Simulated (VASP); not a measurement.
Wanted: the native input for a VASP 6.6.1 run.

* Task: band structure
* Functional: PBE
* Potentials or basis: VASP PAW PBE potentials, release 64 (Nb_pv, K_pv, O)
* Cutoff: 900 eV
* k mesh: 5 × 5 × 5
* Occupations: fermi-dirac, width 0.05 eV
* Spin: no spin polarisation
* Further INCAR settings: ALGO = Fast; EDIFF = 1e-07; NBANDS = 26

The system is KNbO3.

```
Nb K O
1.0
     4.02918    0.00000    0.00000
     0.00000    4.02918    0.00000
     0.00000    0.00000    4.02918
Nb K O
1 1 3
Direct
  0.50000 0.50000 0.50000
  0.00000 0.00000 0.00000
  0.50000 0.50000 0.00000
  0.50000 0.00000 0.50000
  0.00000 0.50000 0.50000
```

Measurements of this composition are mostly on another form, of space group No. 38.

These files were run (other wordings do the same):

POSCAR

```
KNbO3
1.0
    4.0291827800      0.0000000000      0.0000000000
    0.0000000000      4.0291827800      0.0000000000
    0.0000000000      0.0000000000      4.0291827800
Nb K O
1 1 3
Direct
    0.5000000000      0.5000000000      0.5000000000
    0.0000000000      0.0000000000      0.0000000000
    0.5000000000      0.5000000000      0.0000000000
    0.5000000000      0.0000000000      0.5000000000
    0.0000000000      0.5000000000      0.5000000000
```

INCAR.step1

```
SYSTEM = KNbO3
ALGO     = Fast           ! electronic algorithm
EDIFF    = 1E-7           ! SCF threshold, eV
ENCUT    = 900            ! plane-wave cutoff, eV
GGA      = PE             ! functional
ISIF     = 2              ! what is computed and relaxed
ISMEAR   = -1             ! smearing method
LASPH    = .True.         ! aspherical terms in the spheres
LCHARG   = .True.         ! write CHGCAR
LMAXMIX  = 4              ! l up to which the mixer works
LREAL    = .False.        ! projectors in reciprocal space
LWAVE    = .False.        ! write WAVECAR
NBANDS   = 26             ! bands
NELM     = 60             ! most SCF steps
PREC     = Accurate       ! precision mode
SIGMA    = 0.05           ! smearing width, eV
```

KPOINTS.step1

```
k-points
0
Gamma
  5 5 5
  0 0 0
```

INCAR.step2

```
SYSTEM = KNbO3
ALGO     = Fast           ! electronic algorithm
EDIFF    = 1E-7           ! SCF threshold, eV
ENCUT    = 900            ! plane-wave cutoff, eV
GGA      = PE             ! functional
ICHARG   = 11             ! starting density
ISIF     = 2              ! what is computed and relaxed
ISMEAR   = 0              ! smearing method
LASPH    = .True.         ! aspherical terms in the spheres
LCHARG   = .False.        ! write CHGCAR
LMAXMIX  = 4              ! l up to which the mixer works
LREAL    = .False.        ! projectors in reciprocal space
LWAVE    = .False.        ! write WAVECAR
NBANDS   = 26             ! bands
NELM     = 60             ! most SCF steps
PREC     = Accurate       ! precision mode
SIGMA    = 0.05           ! smearing width, eV
```

KPOINTS.step2

```
path GXMGRX,MR
15
line-mode
reciprocal
 0.0000000000  0.0000000000  0.0000000000  G
 0.0000000000  0.5000000000  0.0000000000  X

 0.0000000000  0.5000000000  0.0000000000  X
 0.5000000000  0.5000000000  0.0000000000  M

 0.5000000000  0.5000000000  0.0000000000  M
 0.0000000000  0.0000000000  0.0000000000  G

 0.0000000000  0.0000000000  0.0000000000  G
 0.5000000000  0.5000000000  0.5000000000  R

 0.5000000000  0.5000000000  0.5000000000  R
 0.0000000000  0.5000000000  0.0000000000  X

 0.5000000000  0.5000000000  0.0000000000  M
 0.5000000000  0.5000000000  0.5000000000  R
```

Potentials or basis: VASP PAW PBE potentials, release 64 (Nb_pv, K_pv, O).

Launch:

```sh
$ cat potpaw_PBE.64/Nb_pv/POTCAR potpaw_PBE.64/K_pv/POTCAR potpaw_PBE.64/O/POTCAR > POTCAR
$ cp INCAR.step1 INCAR
$ cp KPOINTS.step1 KPOINTS
$ mpirun -np 1 vasp_std > vasp.out
$ cp INCAR.step2 INCAR
$ cp KPOINTS.step2 KPOINTS
$ mpirun -np 1 vasp_std > vasp.out
```

It gave:

- Band gap on the k mesh: 1.56 eV, indirect (least direct gap 2.01 eV)
- Band gap along the path: 1.45 eV, indirect (least direct gap 2.01 eV)

Caveat: the log is that of the step along the path at fixed density, whose energy, stress, charges and moments have no meaning; the mesh misses the band edges, which the band path finds closer together.

It took 5.3 min on 1 thread of Intel(R) Xeon(R) Platinum 8259CL CPU @ 2.50GHz (Skylake/Cascade Lake), on a shared host, peak memory 0.48 GiB.
